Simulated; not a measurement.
Crystal: MgTe.

```xyz
4
Lattice="4.2143 0.0000 0.0000 -2.1071 3.6497 0.0000 0.0000 0.0000 6.8621" Properties=species:S:1:pos:R:3 pbc="T T T"
Te    2.1071    1.2166    5.1466
Te    0.0000    2.4331    1.7155
Mg    0.0000    0.0000    0.0000
Mg    0.0000    0.0000    3.4311
```

The cell comes from a database or a generator and needn't be the stable form of this composition.

Base run:

* Program: an electronic-structure code
* Functional: PBE
* Potentials or basis: built-in PAW
* Cutoff: 420 eV (not typed: the program's choice for these potentials)
* k mesh: 7 × 7 × 4
* Occupations: fermi-dirac, width 0.05 eV
* Spin: no spin polarisation

Its results: band gap on the k mesh 1.07 eV, indirect (least direct gap 1.87 eV); pressure 0.5 GPa.

Problem. The run is repeated on the same cell with these changes: functional from PBE to PBEsol. What comes out?

Solution. Band gap on the k mesh 1.05 eV, indirect (least direct gap 1.80 eV); pressure -1.1 GPa.

PBEsol binds more tightly than PBE, so the same cell stands under less pressure.

Caveats: the k mesh misses the band edges, so the gap on the mesh is wider than the one along the path; spin-orbit coupling is left out, which moves the levels of the heavy elements; the PAW data sets come from PBE, with cores solved anew for the run's functional, which leaves a small shift of forces and pressure (some runs).

Wall-clock times with 4 atoms in the input: PBEsol band structure, 11 s; PBE band structure, 11 s. They ran on one thread of Intel Xeon at 2.3 GHz. Launch command: `dft run input.yaml --threads 1 --pin off --max-ram 3584MiB --backend cpu --events-out ev --progress --plain --runs-dir out`. The times give a sense of scale, and aren't a controlled comparison. The hosts were shared, so the times are rough. The program was a development build.
